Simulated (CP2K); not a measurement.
Runs of CP2K 2026.2 on LuN. The structure is cubic, space group Fm-3m (No. 225). Conventional cell: a = 4.766 Å, b = 4.766 Å, c = 4.766 Å, α = 90.00°, β = 90.00°, γ = 90.00°. Around Lu (site symmetry m-3m) lie 6 N at 2.38 Å. Around N (site symmetry m-3m) lie 6 Lu at 2.38 Å. 

```tsv
task	level	potentials or basis	cell	smearing	EPS_DEFAULT	hirshfeld SHAPE_FUNCTION	VORONOI_RADII	points a segment of the path (NPOINTS)	bands added on the path	gap on the mesh (eV)	pressure (GPa)
atomic charges	PBE	GTH_POTENTIALS Lu GTH-PBE-q25; POTENTIAL_UZH N GTH-PBE-q5; DZVP-MOLOPT-SR-GTH, DZVP-MOLOPT-PBE-GTH basis	strain_c = 0.02	fermi-dirac 0.05 eV	1.0E-9	GAUSSIAN	UNITY	-	-	none	-2.8
atomic charges	PBE	GTH_POTENTIALS Lu GTH-PBE-q25; POTENTIAL_UZH N GTH-PBE-q5; DZVP-MOLOPT-SR-GTH, DZVP-MOLOPT-PBE-GTH basis	strain_c = 0.06	fermi-dirac 0.05 eV	1.0E-9	GAUSSIAN	UNITY	-	-	none	-8.4
atomic charges	PBE	GTH_POTENTIALS Lu GTH-PBE-q25; POTENTIAL_UZH N GTH-PBE-q5; DZVP-MOLOPT-SR-GTH, DZVP-MOLOPT-PBE-GTH basis	strain_c = -0.04	fermi-dirac 0.05 eV	1.0E-9	GAUSSIAN	UNITY	-	-	none	8.1
band structure	LDA	GTH_POTENTIALS Lu GTH-PADE-q25, N GTH-PADE-q5; DZVP-MOLOPT-SR-GTH, DZVP-MOLOPT-PBE-GTH basis	as given	fermi-dirac 0.0259 eV	1.0E-9	-	-	8	6	none	(a)
```

Alike in all rows: no spin polarisation; k mesh 10 × 10 × 10.

Estimate the missing entries.

(a) -13.2.

Caveats: the basis of atomic orbitals isn't converged, which shifts pressures, moduli and gaps; spin-orbit coupling is left out, which moves the levels of the heavy elements (some runs).

A k mesh can miss the band edges, and the runs leave out spin-orbit coupling on Lu.

A gap of «none» marks a metal or a gap under the smearing width.

Time and hardware: 4 timed runs behind this (inputs of 2 atoms) took 3.2 to 4.1 min of wall time each, on 4 threads of Arm Neoverse N1. Among them: LDA band structure, 3.2 min. Launch command of the longest: `OMP_NUM_THREADS=4 cp2k.psmp -i lun_charges.inp -o lun_charges.out`. The hosts were shared with other jobs.
